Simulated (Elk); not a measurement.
PrTe: computed DOS

Space group Fm-3m (No. 225). a = 6.317 Å, b = 6.317 Å, c = 6.317 Å, α = 90.00°, β = 90.00°, γ = 90.00°
```tsv
atom	site	symmetry	x	y	z
Pr	4a	m-3m	0.0000	0.0000	0.0000
Te	4b	m-3m	0.5000	0.0000	0.0000
```

The runs use the primitive cell with vectors (0.000, 3.159, 3.159), (3.159, 0.000, 3.159), (3.159, 3.159, 0.000) Å, to which the k mesh refers.

The geometry is COD entry 1538170, unchecked; take it as a test cell.

Semilocal functionals without a Hubbard term describe localised f shells poorly; where the shell is localised, the real material differs.

Runs of this kind can end on a higher state of the open shell or of the magnetic order, so this needn't be the ground state of the method.

Spin–orbit coupling is left out, though it moves levels of the heavy atoms by tenths of an eV or more.

Theory: DFT, PBE, all-electron APW+lo, Dirac cores, scalar-relativistic bands (Elk 11.2.3 with local patches).

The runs use a Γ-centred 9×9×9 k mesh, Fermi–Dirac smearing of 0.0816 eV, R·Kmax = 8 on the mean sphere radius, lmax = 10, spin-polarised from start moments Pr1 up, ending with a cell moment of 2.58 μB; no run of a second program bears this one out, and levels, gaps and moments can depend on Elk's basis and start.

States per eV and cell, averaged over 0.6 eV, from -5.5 to 5.9 eV, with energies (bin centres) from the Fermi level; empty bins are left out. The partial columns, the largest 4 alone, are parts inside the muffin-tin spheres by angular momentum, or the part between the spheres (interstitial), summed over atoms of an element and both spins.

```
E (eV)  spin-up  spin-down  Pr f  interstitial  Pr d  Te p
  -5.3     0.09       0.03  0.00          0.06  0.01  0.04
  -4.8     0.73       0.51  0.01          0.64  0.06  0.46
  -4.2     0.76       0.88  0.01          0.80  0.08  0.64
  -3.6     2.07       1.61  0.04          1.57  0.35  1.60
  -3.0     1.31       1.75  0.08          1.26  0.23  1.38
  -2.4     0.22       0.40  0.03          0.23  0.03  0.30
  -1.9     0.00       0.01  0.00          0.00  0.00  0.01
  -1.3     0.09       0.00  0.01          0.05  0.02  0.00
  -0.7     0.73       0.12  0.37          0.29  0.14  0.02
  -0.1     5.46       0.34  4.85          0.63  0.23  0.05
   0.5     5.30       0.86  4.95          0.73  0.32  0.06
   1.0     1.94       2.15  2.81          0.69  0.45  0.06
   1.6     1.03       6.54  5.83          0.90  0.64  0.05
   2.2     1.70       4.14  3.51          0.96  1.08  0.12
   2.8     1.62       2.11  0.64          1.17  1.53  0.15
   3.3     1.53       1.75  0.21          1.13  1.47  0.17
   3.9     1.02       1.62  0.12          0.97  1.09  0.16
   4.5     0.62       1.00  0.07          0.68  0.51  0.11
   5.1     0.46       0.52  0.03          0.45  0.22  0.09
   5.7     0.88       0.63  0.04          0.69  0.34  0.16
```

Q: Which of the resolved shells contributes most within 0.3 eV of the Fermi level?

A: Pr f, with 83 % of all states there; Pr d follows with 4 %.

Q: Where is the centre of the filled Pr f states between -15 eV and the top of the filled states?

A: -0.41 eV from the Fermi level.

Cost: the Elk run behind this (2 atoms in its input) took 2.8 min of wall time on one thread (processor not recorded).
